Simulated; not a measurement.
**Computed properties of Pa**

```
Pa
1.0
    -1.97000    1.97000    1.62200
     1.97000   -1.97000    1.62200
     1.97000    1.97000   -1.62200
Pa
1
Direct
  0.00000 0.00000 0.00000
```

The cell is COD entry 1537782, as deposited and not checked against the literature; nothing was relaxed.

Where the f shell is localised, expect the real compound to differ from this run without U.

No spin–orbit coupling, which matters for the heavy atoms here.

Computed with an electronic-structure code, DFT, PBE, all-electron LAPW, scalar-relativistic.

Numerical set-up: a Γ-centred 13×13×13 k mesh, Fermi–Dirac smearing of 0.05 eV, basis error target 0.5 meV/atom, no spin polarisation.

```json
{
 "Stress xx, yy, zz (compression positive)": "-0.62, -0.62, -2.95 GPa",
 "Volume per atom": "169.9 bohr³"
}
```

Problem. Predict this quantity. Density of states at the Fermi level (0.2 eV bin).

Solution. 2.72 states/eV per cell.

Problem. Predict this quantity. Band gap.

Solution. none: with an odd electron count and no spin polarisation the bands can't all be full, a metal in this set-up (spin order or a larger cell could open a gap).

Problem. Give the computed value. Pressure at this cell.

Solution. -1.39 GPa.

Cost: the run behind this needed 20 s on one thread (processor not recorded). The program was a development build.
